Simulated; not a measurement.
Calculated ¹⁷O NMR of the central transition for Al3NO3

Cell: a computed structure from the Materials Project (it need not be an observed phase), taken as it stands.

Space group Pnma (No. 62); a = 5.7101, b = 5.6618, c = 8.0683 Å.

```csv
site,Wyckoff,site symmetry,x,y,z
Al1,4c,.m.,0.0079,0.2500,0.6173
Al3,4c,.m.,0.7494,0.2500,0.2424
Al5,4a,-1,0.0000,0.0000,0.0000
N,4c,.m.,0.7738,0.2500,0.0083
O17,8d,1,0.0016,0.0132,0.2465
O18,4c,.m.,0.2410,0.2500,0.0126
```

One atom of each set is listed.

Computed with an electronic-structure code: DFT, PBE, plane waves and PAW, scalar-relativistic, 420 eV cutoff, Γ-centred 4×4×3 k-points, Fermi–Dirac smearing 0.02 eV.

¹⁷O has I = 5/2 and Q = -25.58 mb (Pyykkö 2018); at 35.2 T its Larmor frequency is ν₀ = 203.3 MHz. Only the quadrupole interaction is simulated: positions count from each site's isotropic chemical shift, and J coupling is left out, as are shift anisotropy and dipolar coupling, which fast spinning averages.

Simulated pattern of one O site (fast magic-angle spinning, Gaussian broadening 0.01 kHz):

(offset (kHz), height): (-0.4432, 0), (-0.4239, 5), (-0.4046, 8), (-0.3854, 9), (-0.3661, 9), (-0.3468, 9), (-0.3275, 12), (-0.3083, 32), (-0.2890, 38), (-0.2697, 45), (-0.2504, 64), (-0.2312, 98), (-0.2119, 72), (-0.1926, 65), (-0.1733, 64), (-0.1541, 67), (-0.1348, 76), (-0.1155, 100), (-0.0963, 76), (-0.0770, 61), (-0.0577, 54), (-0.0384, 48), (-0.0192, 16), (0.0001, 0)

(1) Which |C_Q| and η does the pattern imply?

Answers

(1) The pattern spans 0.403 kHz before broadening and its centre of gravity is at -0.174 kHz, which fixes P_Q; the places of the horns and steps fix η. That gives P_Q = 2.43 MHz, |C_Q| = 2.37 MHz and η = 0.39, the values that the calculation gives site O18 (4 Al at 1.85–1.98 Å). The other sites have |C_Q| = 2.20 MHz. The sign of C_Q can't be read from the pattern.

Timing: a run of the calculation behind this (28 atoms in its input) needed 26 s of wall time on one thread of Intel Xeon Platinum 8488C (Sapphire Rapids). The command was `dft run input.yaml --threads 1 --pin off --max-ram 2560MiB --backend cpu --events-out ev --progress --plain --runs-dir out`. The host was shared with other jobs. The program was a development build.
